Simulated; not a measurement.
LaGe3Rh:

```
La Rh Ge
1.0
    -2.21609    2.21609    5.05065
     2.21609   -2.21609    5.05065
     2.21609    2.21609   -5.05065
La Rh Ge
1 1 3
Direct
  0.57868 0.57868 0.00000
  0.23888 0.23888 0.00000
  0.00038 0.00038 0.00000
  0.84193 0.34193 0.50000
  0.34193 0.84193 0.50000
```

The cell is a database's computed one.

| Quantity | Value |
| --- | --- |
| Program | unnamed code |
| Task | relaxation of cell and atoms |
| Functional | RPBE |
| Potentials or basis | built-in PAW |
| Cutoff | 420 eV (not typed: the program's choice for these potentials) |
| k mesh | 9 × 9 × 9 |
| Occupations | fermi-dirac, width 0.05 eV |
| Spin | no spin polarisation |

At the start: volume 19.84 Å³/atom.

Where does the relaxation end?

It ends after 5 steps and the volume is 20.68 Å³/atom (+4.2 %); space group I4mm (No. 107, to 0.05 Å).

The path:
| step | energy change (eV) | largest force (eV/Å) | volume (Å³) |
| --- | --- | --- | --- |
| 1 | 0.0000 | 0.1014 | 99.22 |
| 2 | -0.0435 | 0.1089 | 105.02 |
| 3 | -0.0522 | 0.0102 | 103.53 |
| 4 | -0.0523 | 0.0011 | 103.40 |
| 5 | -0.0534 | 0.0009 | 103.40 |

Final structure:
```
La Rh Ge
1.0
    -2.24692    2.24692    5.12010
     2.24692   -2.24692    5.12010
     2.24692    2.24692   -5.12010
La Rh Ge
1 1 3
Direct
  0.57880 0.57880 0.00000
  0.23906 0.23906 0.00000
  0.00091 0.00091 0.00000
  0.84151 0.34151 0.50000
  0.34151 0.84151 0.50000
```

Caveat: the plane-wave basis is chosen anew once the cell has moved, so the energies of steps on either side of that aren't comparable; the PAW data sets come from PBE, with cores solved anew for the run's functional, which leaves a small shift of forces and pressure.

Cost: the RPBE cell relaxation behind this (5 atoms in its input) took 43 s of wall time on 2 threads of Intel Xeon 6975P-C (Granite Rapids), with a peak memory of 0.63 GiB. Command: `dft run input.yaml --threads 2 --pin off --max-ram 5632MiB --backend cpu --events-out ev --progress --plain --runs-dir out`. The host was shared with other jobs. The program was a development build.
